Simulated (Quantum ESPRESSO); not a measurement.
# TiSi (P1) in Quantum ESPRESSO: settings compared

The runs below take TiSi through relaxation of the atoms, single point, with PW86PBE+D2, PBEsol+D3(BJ).

Everything below comes from runs of Quantum ESPRESSO 7.5. Logs are shortened: lines on timing, memory, paths and dates and some standing lists are left out, and cuts for length are marked.

## 1. The crystal as given

The typed cell holds 4 atoms: a = 3.632 Å, b = 3.804 Å, c = 4.235 Å, α = 90.00°, β = 90.00°, γ = 90.00°.

The cell comes from a database or a generator and needn't be the stable form of this composition.

## 2. Relaxation of the atoms, PW86PBE+D2

pw.in reads:

```
&CONTROL
  calculation = 'relax'
  prefix = 'pwscf'
  outdir = './tmp'
  pseudo_dir = './pseudo'
  tprnfor = .true.
  disk_io = 'low'
  nstep = 40
  forc_conv_thr = 0.0004
  etot_conv_thr = 1d-05
/
&SYSTEM
  ibrav = 0
  nat = 4
  ntyp = 2
  ecutwfc = 56
  nbnd = 24
  input_dft = 'pw86pbe'
  occupations = 'smearing'
  smearing = 'gaussian'
  degauss = 0.01469973
  vdw_corr = 'grimme-d2'
/
&ELECTRONS
  conv_thr = 8d-10
  electron_maxstep = 120
  mixing_beta = 0.5
/
&IONS
  ion_dynamics = 'bfgs'
/
ATOMIC_SPECIES
Ti    47.8670 22_Ti_12_2.0_2.8_pbe_n_v1.0.upf
Si    28.0850 14_Si_4_1.9_1.9_pbe_n_v1.0.upf
CELL_PARAMETERS angstrom
  -3.6323560000    0.0000000000    0.0000000000
   0.0000000000    0.0000000000    3.8039340000
   0.0000000000    4.2352480000    0.0000000000
ATOMIC_POSITIONS angstrom
Ti    -0.1185257014    2.2140694486    3.4342720684
Ti    -1.9347037014    0.0964454486    3.4342720684
Si    -1.6976522986    2.0211785514    2.2716289316
Si    -3.5138302986    4.1388025514    2.2716289316
K_POINTS automatic
4 4 3 0 0 0
```

Potentials or basis: SPMS 1.0 PBE.

Launch:

```sh
$ OMP_NUM_THREADS=1 pw.x -in pw.in > pw.out
```

pw.out:

```text
This program is part of the open-source Quantum ESPRESSO suite
     for quantum simulation of materials; please cite
         "P. Giannozzi et al., J. Phys.:Condens. Matter 21 395502 (2009);
         "P. Giannozzi et al., J. Phys.:Condens. Matter 29 465901 (2017);
         "P. Giannozzi et al., J. Chem. Phys. 152 154105 (2020);
     in publications or presentations arising from this work. More details at

     IMPORTANT: XC functional enforced from input :
     Exchange-correlation= PW86PBE
                           (   1   4  21   4   0   0   0)
     Any further DFT definition will be discarded
     Please, verify this is what you really want

     Found identity + (  0.5000  0.0000  0.5000) symmetry
     This is a supercell, fractional translations are disabled

     G-vector sticks info
     --------------------
     sticks:   dense  smooth     PW     G-vecs:    dense   smooth      PW
     Sum         875     875    259                22349    22349    3643

     Using Slab Decomposition

     bravais-lattice index     =            0
     lattice parameter (alat)  =       6.8642  a.u.
     unit-cell volume          =     394.9088 (a.u.)^3
     number of atoms/cell      =            4
     number of atomic types    =            2
     number of electrons       =        32.00
     number of Kohn-Sham states=           24
     kinetic-energy cutoff     =      56.0000  Ry
     charge density cutoff     =     224.0000  Ry
     scf convergence threshold =      8.0E-10
     mixing beta               =       0.5000
     number of iterations used =            8  plain     mixing
     energy convergence thresh.=      1.0E-05
     force convergence thresh. =      4.0E-04
     Exchange-correlation= PW86PBE
                           (   1   4  21   4   0   0   0)
     nstep                     =           40

     celldm(1)=   6.864158  celldm(2)=   0.000000  celldm(3)=   0.000000
     celldm(4)=   0.000000  celldm(5)=   0.000000  celldm(6)=   0.000000

     crystal axes: (cart. coord. in units of alat)
               a(1) = (  -1.000000   0.000000   0.000000 )
               a(2) = (   0.000000   0.000000   1.047236 )
               a(3) = (   0.000000   1.165978   0.000000 )

     reciprocal axes: (cart. coord. in units 2 pi/alat)
               b(1) = ( -1.000000  0.000000  0.000000 )
               b(2) = (  0.000000 -0.000000  0.954895 )
               b(3) = (  0.000000  0.857649 -0.000000 )

     PseudoPot. # 1 for Ti read from file:
     22_Ti_12_2.0_2.8_pbe_n_v1.0.upf
     Pseudo is Norm-conserving + core correction, Zval = 12.0
     Generated using ONCVPSP code by D. R. Hamann
     Using radial grid of 1584 points,  6 beta functions with:
                l(1) =   0
                l(2) =   0
                l(3) =   1
                l(4) =   1
                l(5) =   2
                l(6) =   2
[... 325 lines left out ...]
     ewald contribution        =    -180.15057121 Ry
     Dispersion Correction     =      -0.08044959 Ry

     convergence has been achieved in   9 iterations

     Forces acting on atoms (cartesian axes, Ry/au):

     atom    1 type  1   force =     0.00098562    0.00007619    0.00043343
     atom    2 type  1   force =     0.00098560    0.00007629    0.00043335
     atom    3 type  2   force =    -0.00098561   -0.00007625   -0.00043342
     atom    4 type  2   force =    -0.00098561   -0.00007623   -0.00043337

     Total force =     0.002159     Total SCF correction =     0.000003
     Energy error            =      4.2E-05 Ry
     Gradient error          =      9.9E-04 Ry/Bohr

     number of scf cycles    =  12
     number of bfgs steps    =  11

     energy             old  =    -251.8237776106 Ry
     energy             new  =    -251.8238200202 Ry

     CASE: energy            _new < energy            _old

     new trust radius        =       0.0031696834 bohr
     new conv_thr            =            2.0E-11 Ry

ATOMIC_POSITIONS (angstrom)
Ti              -0.0003617761        2.1168687610        3.8034952609
Ti              -1.8165397998       -0.0007552801        3.8034953575
Si              -1.8158161878        2.1183793561        1.9024057268
Si              -3.6319942363        4.2360031630        1.9024056548

     NEW-OLD atomic charge density approx. for the potential

     Self-consistent Calculation

     iteration #  1     ecut=    56.00 Ry     beta= 0.50
     Davidson diagonalization with overlap
     ethr =  1.00E-06,  avg # of iterations =  3.0

     Threshold (ethr) on eigenvalues was too large:
     Diagonalizing with lowered threshold

     Davidson diagonalization with overlap
     ethr =  7.99E-09,  avg # of iterations =  4.3

     total energy              =    -251.82382772 Ry
     estimated scf accuracy    <       0.00000250 Ry
[... 43 lines left out ...]
     iteration #  8     ecut=    56.00 Ry     beta= 0.50
     Davidson diagonalization with overlap
     ethr =  3.97E-13,  avg # of iterations =  2.5

     End of self-consistent calculation

          k = 0.0000 0.0000 0.0000 (  2799 PWs)   bands (ev):

   -43.1657 -43.0322 -19.6348 -19.6198 -19.5626 -19.4889 -19.1921 -19.0867
     1.8059   7.7446   9.7559  11.1549  11.8594  11.9990  12.2433  12.4430
    12.6900  13.2310  15.1887  15.8580  16.3891  16.4507  16.6948  17.6598
[... 129 lines left out ...]
   -43.1205 -43.0733 -19.6400 -19.5925 -19.5433 -19.4846 -19.2869 -19.1188
     3.8062   5.9788   8.9650   9.7854  10.6633  10.8769  12.9049  13.4202
    14.0932  14.7236  15.0817  15.4564  15.7329  16.5603  16.8728  17.0410

          k =-0.2500-0.2859-0.2387 (  2793 PWs)   bands (ev):

   -43.1205 -43.0733 -19.6400 -19.5925 -19.5433 -19.4846 -19.2869 -19.1188
     3.8062   5.9788   8.9650   9.7854  10.6633  10.8769  12.9049  13.4202
    14.0932  14.7236  15.0817  15.4564  15.7329  16.5603  16.8728  17.0410

          k = 0.2500 0.2859 0.4774 (  2788 PWs)   bands (ev):

   -43.1197 -43.0726 -19.6370 -19.6100 -19.5580 -19.4821 -19.2856 -19.1179
     4.2908   6.1132   8.7825   9.3237  10.2810  11.1020  12.9951  13.1075
    14.7172  14.7367  15.1793  15.2328  15.6143  15.9973  16.2243  17.5206

          k =-0.5000-0.2859 0.2387 (  2798 PWs)   bands (ev):

   -43.0955 -43.0955 -19.6457 -19.6457 -19.5648 -19.5648 -19.1389 -19.1389
     5.4089   5.4089   8.4701   8.4701  10.6890  10.6890  12.7371  12.7371
    14.7764  14.7764  15.3501  15.3501  16.3060  16.3060  17.2885  17.2885

     the Fermi energy is    13.5709 ev

!    total energy              =    -251.82382797 Ry
     estimated scf accuracy    <          6.5E-12 Ry
     smearing contrib. (-TS)   =      -0.00301220 Ry
     internal energy E=F+TS    =    -251.82081577 Ry

     The total energy is F=E-TS. E is the sum of the following terms:
     one-electron contribution =     -88.54656010 Ry
     hartree contribution      =      57.65872191 Ry
     xc contribution           =     -40.70186432 Ry
     ewald contribution        =    -180.15066403 Ry
     Dispersion Correction     =      -0.08044923 Ry

     convergence has been achieved in   8 iterations

     Forces acting on atoms (cartesian axes, Ry/au):

     atom    1 type  1   force =     0.00017661    0.00006277    0.00028991
     atom    2 type  1   force =     0.00017665    0.00006280    0.00028982
     atom    3 type  2   force =    -0.00017663   -0.00006280   -0.00028989
     atom    4 type  2   force =    -0.00017663   -0.00006277   -0.00028984

     Total force =     0.000690     Total SCF correction =     0.000001
     Energy error            =      8.0E-06 Ry
     Gradient error          =      2.9E-04 Ry/Bohr

     bfgs converged in  13 scf cycles and  12 bfgs steps
     (criteria: energy <  1.0E-05 Ry, force <  4.0E-04 Ry/Bohr)

     End of BFGS Geometry Optimization

     Final energy             =    -251.8238279710 Ry

Begin final coordinates

ATOMIC_POSITIONS (angstrom)
Ti              -0.0003617761        2.1168687610        3.8034952609
Ti              -1.8165397998       -0.0007552801        3.8034953575
Si              -1.8158161878        2.1183793561        1.9024057268
Si              -3.6319942363        4.2360031630        1.9024056548
End final coordinates

=------------------------------------------------------------------------------=
   JOB DONE.
=------------------------------------------------------------------------------=
```

Wall time 4.4 min (1 thread of Intel Xeon Platinum 8488C (Sapphire Rapids), shared host); peak memory 0.07 GiB.

The run converged, but some of its settings lie outside the range that counts as converged (typed here: ecut_scale = 0.8), so its numbers aren't taken as properties of the crystal.

Results:

| Item | Value |
| --- | --- |
| Free energy | -3426.2377 eV |
| Energy gained by relaxing | 1658.2 meV/atom |
| Ionic steps | 13 |
| Largest force after relaxing | 0.009 eV/Å |
| Band gap on the k mesh | none (metal or under the smearing width) |

Caveat: the k mesh is coarse (spacing up to 0.49 Å⁻¹), so the values aren't converged; D2 keeps the scale fitted for PBE; the potentials were made for another functional, which shifts forces and pressure; pairwise dispersion overbinds metals, which lowers pressure and volume.

## 3. Single point, PBEsol+D3(BJ)

pw.in reads:

```
&CONTROL
  calculation = 'scf'
  prefix = 'pwscf'
  outdir = './tmp'
  pseudo_dir = './pseudo'
  tprnfor = .true.
  tstress = .true.
  disk_io = 'nowf'
/
&SYSTEM
  ibrav = 0
  nat = 4
  ntyp = 2
  ecutwfc = 84
  nbnd = 24
  input_dft = 'pbesol'
  occupations = 'smearing'
  smearing = 'fd'
  degauss = 0.01469973
  vdw_corr = 'grimme-d3'
  dftd3_version = 4
  tot_charge = -0.1
/
&ELECTRONS
  conv_thr = 8d-10
  electron_maxstep = 120
  mixing_beta = 0.5
  mixing_mode = 'TF'
/
ATOMIC_SPECIES
Ti    47.8670 Ti.upf
Si    28.0850 Si.upf
CELL_PARAMETERS angstrom
  -3.6323560000    0.0000000000    0.0000000000
   0.0000000000    0.0000000000    3.8039340000
   0.0000000000    4.2352480000    0.0000000000
ATOMIC_POSITIONS crystal
Ti     0.0326305300    0.9028211500    0.5227720900
Ti     0.5326305300    0.9028211500    0.0227720900
Si     0.4673694700    0.5971788500    0.4772279100
Si     0.9673694700    0.5971788500    0.9772279100
K_POINTS automatic
7 7 6 0 0 0
```

Potentials or basis: PseudoDojo 0.4.1 SR LDA standard.

Launch:

```sh
$ OMP_NUM_THREADS=1 pw.x -in pw.in > pw.out
```

pw.out:

```text
This program is part of the open-source Quantum ESPRESSO suite
     for quantum simulation of materials; please cite
         "P. Giannozzi et al., J. Phys.:Condens. Matter 21 395502 (2009);
         "P. Giannozzi et al., J. Phys.:Condens. Matter 29 465901 (2017);
         "P. Giannozzi et al., J. Chem. Phys. 152 154105 (2020);
     in publications or presentations arising from this work. More details at

     IMPORTANT: XC functional enforced from input :
     Exchange-correlation= PBESOL
                           (   1   4  10   8   0   0   0)
     Any further DFT definition will be discarded
     Please, verify this is what you really want

     Found identity + ( -0.5000  0.0000 -0.5000) symmetry
     This is a supercell, fractional translations are disabled

     G-vector sticks info
     --------------------
     sticks:   dense  smooth     PW     G-vecs:    dense   smooth      PW
     Sum        1313    1313    383                40971    40971    6375

     Using Slab Decomposition

     bravais-lattice index     =            0
     lattice parameter (alat)  =       6.8642  a.u.
     unit-cell volume          =     394.9088 (a.u.)^3
     number of atoms/cell      =            4
     number of atomic types    =            2
     number of electrons       =        32.10
     number of Kohn-Sham states=           24
     kinetic-energy cutoff     =      84.0000  Ry
     charge density cutoff     =     336.0000  Ry
     scf convergence threshold =      8.0E-10
     mixing beta               =       0.5000
     number of iterations used =            8  TF        mixing
     Exchange-correlation= PBESOL
                           (   1   4  10   8   0   0   0)

     celldm(1)=   6.864158  celldm(2)=   0.000000  celldm(3)=   0.000000
     celldm(4)=   0.000000  celldm(5)=   0.000000  celldm(6)=   0.000000

     crystal axes: (cart. coord. in units of alat)
               a(1) = (  -1.000000   0.000000   0.000000 )
               a(2) = (   0.000000   0.000000   1.047236 )
               a(3) = (   0.000000   1.165978   0.000000 )

     reciprocal axes: (cart. coord. in units 2 pi/alat)
               b(1) = ( -1.000000  0.000000  0.000000 )
               b(2) = (  0.000000 -0.000000  0.954895 )
               b(3) = (  0.000000  0.857649 -0.000000 )

     PseudoPot. # 1 for Ti read from file:
     Ti.upf
     Pseudo is Norm-conserving + core correction, Zval = 12.0
     Generated using ONCVPSP code by D. R. Hamann
     Using radial grid of 1568 points,  6 beta functions with:
                l(1) =   0
                l(2) =   0
                l(3) =   1
                l(4) =   1
                l(5) =   2
                l(6) =   2

     PseudoPot. # 2 for Si read from file:
     Si.upf
     Pseudo is Norm-conserving + core correction, Zval =  4.0
     Generated using ONCVPSP code by D. R. Hamann
     Using radial grid of 1510 points,  6 beta functions with:
                l(1) =   0
                l(2) =   0
                l(3) =   1
                l(4) =   1
                l(5) =   2
                l(6) =   2

     atomic species   valence    mass     pseudopotential
     Ti               12.00    47.86700     Ti( 1.00)
     Si                4.00    28.08500     Si( 1.00)

     No symmetry found

   Cartesian axes

     site n.     atom                  positions (alat units)
         1        Ti     tau(   1) = (  -0.0326305   0.6095409   0.9454668  )
         2        Ti     tau(   2) = (  -0.5326305   0.0265518   0.9454668  )
         3        Si     tau(   3) = (  -0.4673695   0.5564374   0.6253872  )
         4        Si     tau(   4) = (  -0.9673695   1.1394265   0.6253872  )

     --------------------------------------------
     DFT-D3 Dispersion Correction (3-body terms):
     --------------------------------------------
       Reference C6 values for interpolation:

         atom   Coordination number   C6
         Si         0.000           635.71
         Si         0.951           540.53
         Si         1.944           466.25
         Si         2.941           443.01
         Si         3.868           299.55
         Ti         0.000          2723.84
         Ti         1.830           604.00
         Ti         3.868           643.18

       Values used:

         atom   Coordination number  R0_AB[au]  C6      C8
         Ti         9.242            3.557    643.18  76289.64
         Ti         9.242            3.557    643.18  76289.64
         Si         6.875            3.583    299.55  21425.58
         Si         6.875            3.583    299.55  21425.58

         Molecular C6 ( Ry / a.u.^6 ) =      7265.13

     number of k points=   148  Fermi-Dirac smearing, width (Ry)=  0.0147

     Number of k-points >= 100: set verbosity='high' to print them.

     Dense  grid:    40971 G-vectors     FFT dimensions: (  45,  45,  48)

     Initial potential from superposition of free atoms

     starting charge      31.9962, renormalised to      32.1000
     Starting wfcs are   28 randomized atomic wfcs

     Self-consistent Calculation

     iteration #  1     ecut=    84.00 Ry     beta= 0.50
     Davidson diagonalization with overlap
     ethr =  1.00E-02,  avg # of iterations =  2.6

     total energy              =    -254.32731617 Ry
     estimated scf accuracy    <       0.46491109 Ry

     iteration #  2     ecut=    84.00 Ry     beta= 0.50
     Davidson diagonalization with overlap
     ethr =  1.45E-03,  avg # of iterations =  2.1
[... 71 lines left out ...]
     total energy              =    -254.30494827 Ry
     estimated scf accuracy    <          1.5E-09 Ry

     iteration # 13     ecut=    84.00 Ry     beta= 0.50
     Davidson diagonalization with overlap
     ethr =  4.73E-12,  avg # of iterations =  1.4

     End of self-consistent calculation

     Number of k-points >= 100: set verbosity='high' to print the bands.

     the Fermi energy is    12.9518 ev

!    total energy              =    -254.30494827 Ry
     estimated scf accuracy    <          4.6E-10 Ry
     smearing contrib. (-TS)   =      -0.02786512 Ry
     internal energy E=F+TS    =    -254.27708315 Ry

     The total energy is F=E-TS. E is the sum of the following terms:
     one-electron contribution =    -107.50493149 Ry
     hartree contribution      =      67.40677936 Ry
     xc contribution           =     -41.84820222 Ry
     ewald contribution        =    -172.18975593 Ry
     DFT-D3 Dispersion         =      -0.14097288 Ry

     convergence has been achieved in  13 iterations

     Forces acting on atoms (cartesian axes, Ry/au):

     atom    1 type  1   force =     0.19654976   -0.04278397    0.31899204
     atom    2 type  1   force =     0.19654982   -0.04278397    0.31899201
     atom    3 type  2   force =    -0.19654980    0.04278396   -0.31899203
     atom    4 type  2   force =    -0.19654978    0.04278398   -0.31899202

     Total force =     0.754237     Total SCF correction =     0.000058

     Computing stress (Cartesian axis) and pressure

          total   stress  (Ry/bohr**3)                   (kbar)     P=      379.19
   0.00387017   0.00048801   0.00213698          569.32       71.79      314.36
   0.00048801   0.00190063  -0.00061879           71.79      279.59      -91.03
   0.00213698  -0.00061879   0.00196220          314.36      -91.03      288.65

=------------------------------------------------------------------------------=
   JOB DONE.
=------------------------------------------------------------------------------=
```

It took 5.2 min on 1 thread of Intel Xeon Platinum 8488C (Sapphire Rapids), shared host; peak memory 0.34 GiB.

Results:

```
Free energy            : -3459.9951 eV
Pressure               : 37.9 GPa
Largest force          : 9.696 eV/Å
Band gap on the k mesh : none (metal or under the smearing width)
```

Forces on the atoms (eV/Å):
```
Ti   5.053 -1.100  8.202
Ti   5.053 -1.100  8.202
Si  -5.053  1.100 -8.202
Si  -5.053  1.100 -8.202
```

Stress tensor (GPa, compression positive):
```
56.93  7.18 31.44
 7.18 27.96 -9.10
31.44 -9.10 28.86
```

Caveat: the cell carries a net charge on a neutralising background, which shifts energy and pressure; the potentials were made for another functional, which shifts forces and pressure; the pressure on the cell as given is tens of GPa; pairwise dispersion overbinds metals, which lowers pressure and volume.

## 4. For comparison

An earlier run on the cell as given: functional PBE; potentials or basis SSSP 1.3 efficiency PBE; cutoff 748 eV; density cutoff 5987 eV; k mesh 7 × 7 × 6; occupations fermi-dirac, width 0.05 eV; no spin polarisation.

- Pressure: 44.9 GPa
- Largest force: 10.367 eV/Å
- Band gap on the k mesh: none (metal or under the smearing width)
